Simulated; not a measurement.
# Si₁₆BMo₈: course of a relaxation

All numbers below come from DFT PBE, scalar-relativistic, plane waves, PAW. Settings: 420 eV cutoff, 4×4×3 k-mesh, shifted by half a step, Gaussian smearing of 0.10 eV, no spin polarisation.

What was changed: B interstitial, charge +0, atoms relaxed.

In a supercell of 25 atoms the defect feels its periodic images, and the cell reads as a metal on the mesh, so a level in the gap can't be told from a carrier in the bands.

Spin polarisation was left out.

Command:

```bash
dft run input.yaml --threads 4 --pin off --max-ram 10240MiB --backend cpu --events-out ev --progress --plain --runs-dir out
```

Input:

```yaml
crystal:
  lattice:
    - [-6.4336947495, 0.0, 0.0]
    - [0.0, -6.4336947495, 0.0]
    - [0.0, 0.0, 7.873019934]
  atoms:
    - { symbol: Si, position: [0.75, 0.75, 0.8350991367] }
    - { symbol: Si, position: [0.5, 0.5, 0.3350991367] }
    - { symbol: Si, position: [0.25, 0.75, 0.8350991367] }
    - { symbol: Si, position: [0.0, 0.5, 0.3350991367] }
    - { symbol: Si, position: [0.75, 0.25, 0.8350991367] }
    - { symbol: Si, position: [0.5, 0.0, 0.3350991367] }
    - { symbol: Si, position: [0.25, 0.25, 0.8350991367] }
    - { symbol: Si, position: [1.0, 1.0, 0.3350991367] }
    - { symbol: Si, position: [0.75, 0.75, 0.1649008633] }
    - { symbol: Si, position: [0.5, 0.5, 0.6649008633] }
    - { symbol: Si, position: [0.25, 0.75, 0.1649008633] }
    - { symbol: Si, position: [0.0, 0.5, 0.6649008633] }
    - { symbol: Si, position: [0.75, 0.25, 0.1649008633] }
    - { symbol: Si, position: [0.5, 0.0, 0.6649008633] }
    - { symbol: Si, position: [0.25, 0.25, 0.1649008633] }
    - { symbol: Si, position: [1.0, 1.0, 0.6649008633] }
    - { symbol: Mo, position: [0.5, 0.5, 0.0] }
    - { symbol: Mo, position: [0.25, 0.25, 0.5] }
    - { symbol: Mo, position: [0.0, 0.5, 0.0] }
    - { symbol: Mo, position: [0.75, 0.25, 0.5] }
    - { symbol: Mo, position: [0.5, 0.0, 0.0] }
    - { symbol: Mo, position: [0.25, 0.75, 0.5] }
    - { symbol: Mo, position: [0.0, 1.0, 0.0] }
    - { symbol: Mo, position: [0.75, 0.75, 0.5] }
    - { symbol: B, position: [0.7493511347, 0.0220487127, 0.2429082871] }
basis:
  ecutwfc: 420
  xc_grid: 2
kpoints:
  mp_grid: { grid: [4, 4, 3], shift: [0.5, 0.5, 0.0] }
hamiltonian:
  xc: pbe
scf:
  occupations: { method: gaussian, width: 0.1 }
output:
  forces: true
  stress: false
  eigenvalues: true
  write_density: true
  write_potential: true
  elf: true
  volumetric_format: npy
relax:
  adjacent_minimum: "off"
  f_tol: 0.02
  max_steps: 60
```

F is the free energy.

Steps:

```
step F − F(1) (eV) largest force component (eV/Å)
   1         0.0000                          12.521
   2        -2.5109                           5.885
   3        -3.5361                           0.221
   4        -3.5484                           0.036
   5        -3.5488                           0.018
```

Relaxed structure:

```cif
data_structure
_symmetry_space_group_name_H-M 'P 1'
_symmetry_Int_Tables_number 1
_cell_length_a 6.4337
_cell_length_b 6.4337
_cell_length_c 7.8730
_cell_angle_alpha 90.000
_cell_angle_beta 90.000
_cell_angle_gamma 90.000
_cell_volume 325.88
loop_
_atom_site_label
_atom_site_type_symbol
_atom_site_fract_x
_atom_site_fract_y
_atom_site_fract_z
_atom_site_occupancy
Si1 Si 0.74997 0.75255 0.83084 1
Si2 Si 0.49621 0.50088 0.33680 1
Si3 Si 0.24997 0.75556 0.83317 1
Si4 Si 0.00374 0.50088 0.33680 1
Si5 Si 0.74997 0.24922 0.83084 1
Si6 Si 0.46457 0.00089 0.34065 1
Si7 Si 0.24997 0.24620 0.83317 1
Si8 Si 0.03538 0.00089 0.34065 1
Si9 Si 0.74997 0.71547 0.15879 1
Si10 Si 0.50465 0.50088 0.66626 1
Si11 Si 0.24997 0.74712 0.16263 1
Si12 Si 0.99529 0.50088 0.66626 1
Si13 Si 0.74997 0.28630 0.15879 1
Si14 Si 0.50164 0.00088 0.66859 1
Si15 Si 0.24997 0.25464 0.16263 1
Si16 Si 0.99831 0.00088 0.66859 1
Mo1 Mo 0.49752 0.50088 0.99758 1
Mo2 Mo 0.24997 0.25333 0.50186 1
Mo3 Mo 0.00242 0.50088 0.99758 1
Mo4 Mo 0.74997 0.25417 0.49751 1
Mo5 Mo 0.49668 0.00088 0.00192 1
Mo6 Mo 0.24997 0.74844 0.50186 1
Mo7 Mo 0.00326 0.00088 0.00192 1
Mo8 Mo 0.74997 0.74759 0.49751 1
B1 B 0.74997 0.00088 0.24971 1
```

The run converged. It took 73 s on 4 threads of Intel(R) Xeon(R) 6975P-C (Granite Rapids), with other jobs on the host, peak memory 1.5 GiB.